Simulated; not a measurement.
## CuI: levels along high-symmetry lines

```xyz
4
Lattice="4.3100 0.0000 0.0000 -2.1550 3.7326 0.0000 0.0000 0.0000 7.0900" Properties=species:S:1:pos:R:3 pbc="T T T"
Cu    0.0000    2.4884    0.0000
Cu    2.1550    1.2442    3.5450
I     0.0000    2.4884    2.7296
I     2.1550    1.2442    6.2747
```

Atoms are numbered in the order listed.

The cell is COD entry 9008867, as deposited and not checked against the literature; nothing was relaxed.

Spin–orbit coupling is left out, though it moves levels of the heavy atoms by tenths of an eV or more.

The calculation used DFT, PBE, all-electron LAPW, scalar-relativistic.

Sampling and basis: a Γ-centred 11×11×6 k mesh, Fermi–Dirac smearing of 0.03 eV, basis error target 1 meV/atom, no spin polarisation.

Points in fractions of the reciprocal vectors of this cell: Γ (0, 0, 0), M (0.5, 0, 0), K (0.333, 0.333, 0), A (0, 0, 0.5), L (0.5, 0, 0.5), H (0.333, 0.333, 0.5). The path joins them by straight lines in the order Γ–M–K–Γ–A–L–H–A–L; legs that retrace an earlier one aren't tabulated. Energies are in eV from the top of the valence band.

**Question.** Metal or insulator at this level of theory?

**Answer.** An insulator or semiconductor: gap 1.10 eV, direct at Γ.

**Question.** Tabulate bands 40 to 47, counted from the lowest band of the run, along the path.

**Answer.** 
```tsv
k (1/Å)	point	band 40	band 41	band 42	band 43	band 44	band 45	band 46	band 47
0.00	Γ	-0.60	-0.60	-0.16	0.00	0.00	1.10	1.88	4.86
0.21		-0.95	-0.75	-0.49	-0.25	-0.11	1.77	2.46	4.48
0.42		-1.39	-1.06	-1.04	-0.49	-0.38	2.54	2.86	4.53
0.63		-1.54	-1.46	-1.32	-0.78	-0.65	2.70	2.83	4.27
0.84	M	-1.69	-1.50	-1.42	-0.91	-0.76	2.64	2.85	4.07
0.96		-1.67	-1.50	-1.42	-0.97	-0.81	2.90	3.05	4.04
1.08		-1.62	-1.50	-1.39	-1.10	-0.92	3.46	3.54	3.92
1.21		-1.54	-1.51	-1.32	-1.23	-1.07	3.58	4.03	4.15
1.33	K	-1.51	-1.51	-1.27	-1.22	-1.22	3.52	4.25	4.25
1.57		-1.61	-1.47	-1.42	-1.01	-0.92	3.67	3.84	4.12
1.81		-1.46	-1.29	-1.16	-0.59	-0.56	2.93	3.52	4.38
2.06		-1.02	-0.82	-0.57	-0.27	-0.17	1.93	2.61	4.40
2.30	Γ	-0.60	-0.60	-0.16	0.00	0.00	1.10	1.88	4.86
2.41		-0.58	-0.58	-0.35	-0.03	-0.03	1.36	1.91	4.88
2.52		-0.68	-0.52	-0.52	-0.10	-0.10	1.82	1.99	4.72
2.63		-0.97	-0.43	-0.43	-0.20	-0.20	2.11	2.15	4.80
2.74	A	-1.21	-0.32	-0.32	-0.32	-0.32	2.20	2.20	5.23
2.95		-1.22	-0.67	-0.67	-0.46	-0.46	2.76	2.76	4.51
3.16		-1.34	-1.04	-1.04	-0.75	-0.75	3.01	3.01	4.33
3.37		-1.59	-1.09	-1.09	-1.01	-1.01	2.68	2.68	4.07
3.58	L	-1.72	-1.11	-1.11	-1.10	-1.10	2.54	2.54	3.90
3.71		-1.70	-1.21	-1.21	-1.05	-1.05	2.70	2.70	4.02
3.83		-1.66	-1.34	-1.34	-1.04	-1.04	3.00	3.00	4.44
3.95		-1.62	-1.45	-1.45	-1.03	-1.03	3.18	3.18	5.01
4.07	H	-1.59	-1.49	-1.49	-1.03	-1.03	3.22	3.22	5.15
4.31		-1.62	-1.36	-1.36	-1.02	-1.02	3.23	3.23	4.89
4.56		-1.39	-1.11	-1.11	-0.90	-0.90	3.38	3.38	4.36
4.80		-1.22	-0.74	-0.74	-0.51	-0.51	2.90	2.90	4.40
5.04	A	-1.21	-0.32	-0.32	-0.32	-0.32	2.20	2.20	5.23
```

The run behind this (4 atoms in its input) took 6.3 min on one thread (processor not recorded). Launch command: `dft run input.yaml --threads 1 --pin off --max-ram 3072MiB --backend cpu --events-out ev --progress --plain --runs-dir out`. The program was a development build.
